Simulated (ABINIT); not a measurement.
# CaF2 (P4/mmm) in ABINIT: convergence with tolvrs

Aim: find how far tolvrs must go before the results for CaF2 settle, at LDA. This setting moves, with any that are tied to it; all else stays.

Everything below comes from runs of ABINIT 10.8.3 (patched build). Logs are shortened: lines on timing, memory, paths and dates and some standing lists are left out, and cuts for length are marked. The log counts tension as positive stress, the text compression.

### Step 1. The crystal as given

The structure is tetragonal, space group P4/mmm (No. 123). Conventional cell: a = 3.750 Å, b = 3.750 Å, c = 3.023 Å, α = 90.00°, β = 90.00°, γ = 90.00°. Around Ca (site symmetry 4/mmm) lie 8 F at 2.41 Å. Around F (site symmetry mmm) lie 4 Ca at 2.41 Å and 4 F at 2.65 Å.

The cell comes from a database or a generator and needn't be the stable form of this composition.

### Step 2. With tolvrs 0.01

The input, run.abi:

```
# Pseudopotentials
pp_dirpath "./"
pseudos "Ca.upf, F.upf"

# Structure
acell 7.0856660543 7.0856660543 5.7124417638
rprim
     1.0000000000     0.0000000000     0.0000000000
     0.0000000000     1.0000000000     0.0000000000
     0.0000000000     0.0000000000     1.0000000000
ntypat 2
znucl 20 9
natom 3
typat 1 2 2
xcart
     0.0000000000     0.0000000000     2.8562208819
     3.5428330271     0.0000000000     0.0000000000
     0.0000000000     3.5428330271     0.0000000000

# Plane-wave basis
ecut 42.0

# k points
kptopt 1
ngkpt 7 7 9
nshiftk 1
shiftk 0.0 0.0 0.0

# Exchange and correlation
ixc 7

# Bands and occupations
nband 16
occopt 6
tsmear 0.05 eV

# SCF cycle
nstep 100
tolvrs 0.01

# Output
iomode 3
prtwf 0
prtden 0
prteig 0
prtebands 0
enunit 2
```

Potentials or basis: PseudoDojo NC SR LDA v0.4.1 standard.

Launch:

```bash
$ abinit run.abi > log 2>&1
```

run.abo:

```text
.Version 10.8.3 of ABINIT
 Symmetries : space group P4/m m m (#123); Bravais tP (primitive tetrag.)
================================================================================
 Values of the parameters that define the memory need of the present run
     intxc =       0    ionmov =       0      iscf =       7    lmnmax =       6
     lnmax =       6     mgfft =      45  mpssoang =       3    mqgrid =    3001
     natom =       3  nloc_mem =       1    nspden =       1   nspinor =       1
    nsppol =       1      nsym =      16    n1xccc =    2501    ntypat =       2
    occopt =       6   xclevel =       1
       mpw =        3755          nfft =       72900          nkpt =          50
================================================================================
================================================================================

--------------------------------------------------------------------------------
------------- Echo of variables that govern the present computation ------------
--------------------------------------------------------------------------------
 -outvars: echo values of preprocessed input variables --------
            acell      7.0856660543E+00  7.0856660543E+00  5.7124417638E+00 Bohr
              amu      4.00780000E+01  1.89984032E+01
             ecut      4.20000000E+01 Hartree
           enunit           2
              ixc           7
         kptrlatt        7    0    0      0    7    0      0    0    9
          kptrlen      4.95996624E+01
            natom           3
            nband          16
            ngfft          45      45      36
             nkpt          50
            nstep         100
             nsym          16
           ntypat           2
           occopt           6
           prtden           0
        prtebands           0
           prteig           0
            prtwf           0
          spgroup         123
           tolvrs      1.00000000E-02
           tsmear      1.83746611E-03 Hartree
            typat      1  2  2
           xangst      0.0000000000E+00  0.0000000000E+00  1.5114469990E+00
                       1.8747864987E+00  0.0000000000E+00  3.3560865175E-16
                       0.0000000000E+00  1.8747864987E+00  3.3560865175E-16
            xcart      0.0000000000E+00  0.0000000000E+00  2.8562208819E+00
                       3.5428330271E+00  0.0000000000E+00  6.3420843730E-16
                       0.0000000000E+00  3.5428330271E+00  6.3420843730E-16
             xred      0.0000000000E+00  0.0000000000E+00  5.0000000000E-01
                       5.0000000000E-01  0.0000000000E+00  1.1102230246E-16
                       0.0000000000E+00  5.0000000000E-01  1.1102230246E-16
            znucl       20.00000    9.00000

================================================================================

 chkinp: Checking input parameters for consistency.

[... 98 lines left out ...]

 Mean square residual over all n,k,spin=   40.170E-06; max=  24.817E-04
 reduced coordinates (array xred) for    3 atoms
       0.000000000000      0.000000000000      0.500000000000
       0.500000000000      0.000000000000      0.000000000000
       0.000000000000      0.500000000000      0.000000000000
 rms dE/dt=  0.0000E+00; max dE/dt=  0.0000E+00; dE/dt below (all hartree)
    1       0.000000000000      0.000000000000      0.000000000000
    2       0.000000000000      0.000000000000      0.000000000000
    3       0.000000000000      0.000000000000      0.000000000000

 cartesian coordinates (angstrom) at end:
    1      0.00000000000000     0.00000000000000     1.51144699898137
    2      1.87478649873039     0.00000000000000     0.00000000000000
    3      0.00000000000000     1.87478649873039     0.00000000000000

 cartesian forces (hartree/bohr) at end:
    1     -0.00000000000000    -0.00000000000000    -0.00000000000000
    2     -0.00000000000000    -0.00000000000000    -0.00000000000000
    3     -0.00000000000000    -0.00000000000000    -0.00000000000000
 frms,max,avg= 0.0000000E+00 0.0000000E+00   0.000E+00  0.000E+00  0.000E+00 h/b

 cartesian forces (eV/Angstrom) at end:
    1     -0.00000000000000    -0.00000000000000    -0.00000000000000
    2     -0.00000000000000    -0.00000000000000    -0.00000000000000
    3     -0.00000000000000    -0.00000000000000    -0.00000000000000
 frms,max,avg= 0.0000000E+00 0.0000000E+00   0.000E+00  0.000E+00  0.000E+00 e/A
 length scales=  7.085666054300  7.085666054300  5.712441763800 bohr
              =  3.749572997461  3.749572997461  3.022893997963 angstroms
 Fermi (or HOMO) energy (hartree) =   0.20606   Average Vxc (hartree)=  -0.37559
 Eigenvalues (hartree) for nkpt=  50  k points:
 kpt#   1, nband= 16, wtk=  0.00227, kpt=  0.0000  0.0000  0.0000 (reduced coord)
  -1.31642   -0.69479   -0.67004   -0.62495   -0.62495   -0.61504   -0.04279   -0.04279
  -0.00968    0.00439    0.02224    0.02224    0.22517    0.27114    0.32039    0.34717
      occupation numbers for kpt#   1
   2.00000    2.00000    2.00000    2.00000    2.00000    2.00000    2.00000    2.00000
   2.00000    2.00000    2.00000    2.00000    0.00000    0.00000    0.00000    0.00000
 prteigrs : prtvol=0 or 1, do not print more k-points.

 Fermi (or HOMO) energy (eV) =   5.60711   Average Vxc (eV)= -10.22022
 Eigenvalues (   eV  ) for nkpt=  50  k points:
 kpt#   1, nband= 16, wtk=  0.00227, kpt=  0.0000  0.0000  0.0000 (reduced coord)
 -35.82150  -18.90608  -18.23264  -17.00568  -17.00568  -16.73620   -1.16436   -1.16436
  -0.26335    0.11935    0.60516    0.60516    6.12714    7.37811    8.71818    9.44711
 prteigrs : prtvol=0 or 1, do not print more k-points.

--- !EnergyTerms
iteration_state     : {dtset: 1, }
comment             : Components of total free energy in Hartree
kinetic             :  4.54944166509070E+01
hartree             :  2.31922553346584E+01
xc                  : -1.81257032763175E+01
Ewald energy        : -5.85204478442557E+01
psp_core            :  1.87494928736175E+00
local_psp           : -7.97312355949533E+01
non_local_psp       : -2.25557344783847E+00
internal            : -8.80713388904379E+01
'-kT*entropy'       : -5.38804887722730E-18
total_energy        : -8.80713388904379E+01
total_energy_eV     : -2.39654321974839E+03
band_energy         : -9.37142211751927E+00
...

 Cartesian components of stress tensor (hartree/bohr^3)
  sigma(1 1)=  2.81346179E-04  sigma(3 2)=  0.00000000E+00
  sigma(2 2)=  2.81346179E-04  sigma(3 1)=  0.00000000E+00
  sigma(3 3)=  3.00262322E-04  sigma(2 1)=  0.00000000E+00

-Cartesian components of stress tensor (GPa)         [Pressure= -8.4630E+00 GPa]
- sigma(1 1)=  8.27749038E+00  sigma(3 2)=  0.00000000E+00
- sigma(2 2)=  8.27749038E+00  sigma(3 1)=  0.00000000E+00
- sigma(3 3)=  8.83402251E+00  sigma(2 1)=  0.00000000E+00

== END DATASET(S) ==============================================================
================================================================================

 -outvars: echo values of variables after computation  --------
            acell      7.0856660543E+00  7.0856660543E+00  5.7124417638E+00 Bohr
           etotal     -8.8071338890E+01
            fcart     -0.0000000000E+00 -0.0000000000E+00 -0.0000000000E+00
                      -0.0000000000E+00 -0.0000000000E+00 -0.0000000000E+00
                      -0.0000000000E+00 -0.0000000000E+00 -0.0000000000E+00
           strten      2.8134617945E-04  2.8134617945E-04  3.0026232204E-04
                       0.0000000000E+00  0.0000000000E+00  0.0000000000E+00
           xangst      0.0000000000E+00  0.0000000000E+00  1.5114469990E+00
                       1.8747864987E+00  0.0000000000E+00  3.3560865175E-16
                       0.0000000000E+00  1.8747864987E+00  3.3560865175E-16
             xred      0.0000000000E+00  0.0000000000E+00  5.0000000000E-01
                       5.0000000000E-01  0.0000000000E+00  1.1102230246E-16
                       0.0000000000E+00  5.0000000000E-01  1.1102230246E-16
 Calculation completed.
```

Wall time 48 s (1 thread of Arm Neoverse V2, shared host); peak memory 0.11 GiB.

What came out:

| Quantity | Value |
| --- | --- |
| Free energy | -2396.5432 eV |
| Pressure | -8.5 GPa |
| Band gap on the k mesh | 4.97 eV, indirect (least direct gap 5.52 eV) |
| Valence electrons inside the program's atomic spheres | Ca 7.55; F 7.02 |

### Step 3. With tolvrs 0.001

run.abi, as its differences from that of step 2:

```diff
@@ -38,3 +38,3 @@
 nstep 100
-tolvrs 0.01
+tolvrs 0.001
```

Potentials or basis: PseudoDojo NC SR LDA v0.4.1 standard.

Launch:

```bash
$ abinit run.abi > log 2>&1
```

It took 54 s on 1 thread of Arm Neoverse V2, shared host; peak memory 0.11 GiB.

The run converged. Its results:

```
Free energy                                           : -2396.5432 eV
Pressure                                              : -8.3 GPa
Band gap on the k mesh                                : 4.97 eV, indirect (least direct gap 5.53 eV)
Valence electrons inside the program's atomic spheres : Ca 7.55; F 7.02
```

### Step 4. With tolvrs 0.0001

run.abi, as its differences from that of step 3:

```diff
@@ -38,3 +38,3 @@
 nstep 100
-tolvrs 0.001
+tolvrs 0.0001
```

Launch:

```bash
$ abinit run.abi > log 2>&1
```

It took 61 s on 1 thread of Arm Neoverse V2, shared host; peak memory 0.11 GiB.

It converged, with:

```
Free energy                                           : -2396.5432 eV
Pressure                                              : -8.4 GPa
Band gap on the k mesh                                : 4.97 eV, indirect (least direct gap 5.52 eV)
Valence electrons inside the program's atomic spheres : Ca 7.55; F 7.02
```

### Step 5. With tolvrs 1e-05

run.abi, as its differences from that of step 4:

```diff
@@ -38,3 +38,3 @@
 nstep 100
-tolvrs 0.0001
+tolvrs 1.0e-5
```

Launch:

```bash
$ abinit run.abi > log 2>&1
```

Run time: 68 s. Hardware: 1 thread of Arm Neoverse V2, shared host; peak memory 0.11 GiB.

Results (log left out):

- Free energy: -2396.5432 eV
- Pressure: -8.4 GPa
- Band gap on the k mesh: 4.97 eV, indirect (least direct gap 5.52 eV)
- Valence electrons inside the program's atomic spheres: Ca 7.55; F 7.02

### Step 6. With tolvrs 1e-06

run.abi, as its differences from that of step 5:

```diff
@@ -38,3 +38,3 @@
 nstep 100
-tolvrs 1.0e-5
+tolvrs 1.0e-6
```

Potentials or basis: PseudoDojo NC SR LDA v0.4.1 standard.

Launch:

```bash
$ abinit run.abi > log 2>&1
```

Run time: 68 s. Hardware: 1 thread of Arm Neoverse V2, shared host; peak memory 0.11 GiB.

The run converged. Its results:

```yaml
Free_energy: -2396.5432 eV
Pressure: -8.4 GPa
Band_gap_on_the_k_mesh: 4.97 eV, indirect (least direct gap 5.52 eV)
Valence_electrons_inside_the_program's_atomic_spheres: Ca 7.55; F 7.02
```

### Step 7. With tolvrs 1e-08

run.abi, as its differences from that of step 6:

```diff
@@ -38,3 +38,3 @@
 nstep 100
-tolvrs 1.0e-6
+tolvrs 1.0e-8
```

Launch:

```bash
$ abinit run.abi > log 2>&1
```

Run time: 82 s. Hardware: 1 thread of Arm Neoverse V2, shared host; peak memory 0.11 GiB.

Results (log left out):

```
Free energy                                           : -2396.5432 eV
Pressure                                              : -8.4 GPa
Band gap on the k mesh                                : 4.97 eV, indirect (least direct gap 5.52 eV)
Valence electrons inside the program's atomic spheres : Ca 7.55; F 7.02
```

### Step 8. With tolvrs 1e-10

run.abi, as its differences from that of step 7:

```diff
@@ -38,3 +38,3 @@
 nstep 100
-tolvrs 1.0e-8
+tolvrs 1.0e-10
```

Launch:

```bash
$ abinit run.abi > log 2>&1
```

Run time: 88 s. Hardware: 1 thread of Arm Neoverse V2, shared host; peak memory 0.11 GiB.

It converged, with:

```
Free energy                                           : -2396.5432 eV
Pressure                                              : -8.4 GPa
Band gap on the k mesh                                : 4.97 eV, indirect (least direct gap 5.52 eV)
Valence electrons inside the program's atomic spheres : Ca 7.55; F 7.02
```

### Step 9. With tolvrs 1e-13

run.abi, as its differences from that of step 8:

```diff
@@ -38,3 +38,3 @@
 nstep 100
-tolvrs 1.0e-10
+tolvrs 1.0e-13
```

Potentials or basis: PseudoDojo NC SR LDA v0.4.1 standard.

Launch:

```bash
$ abinit run.abi > log 2>&1
```

It took 1.7 min on 1 thread of Arm Neoverse V2, shared host; peak memory 0.11 GiB.

It converged, with:

* Free energy: -2396.5432 eV
* Pressure: -8.4 GPa
* Band gap on the k mesh: 4.97 eV, indirect (least direct gap 5.52 eV)
* Valence electrons inside the program's atomic spheres: Ca 7.55; F 7.02

### Step 10. Summary

```
tolvrs  energy less the tightest run (meV/atom)  pressure (GPa)  SCF cycles  CPU time (s)  peak memory (GiB)
  0.01                                     0.00           -8.46           5            48               0.11
 0.001                                     0.00           -8.33           6            54               0.11
0.0001                                     0.00           -8.36           7            61               0.11
 1e-05                                     0.00           -8.35           8            68               0.11
 1e-06                                     0.00           -8.35           8            68               0.11
 1e-08                                     0.00           -8.35          10            82               0.11
 1e-10                                     0.00           -8.35          11            88               0.11
 1e-13                                     0.00           -8.35          13           100               0.11
```

Against the tightest run, the energy stays within 1 meV/atom from 0.01 on; the pressure stays within 0.1 GPa from 0.001 on. The tightest run that finished is the yardstick and may itself not be fully converged.

Caveats: an odd mesh through Γ misses points on the zone boundary, where band edges often lie.
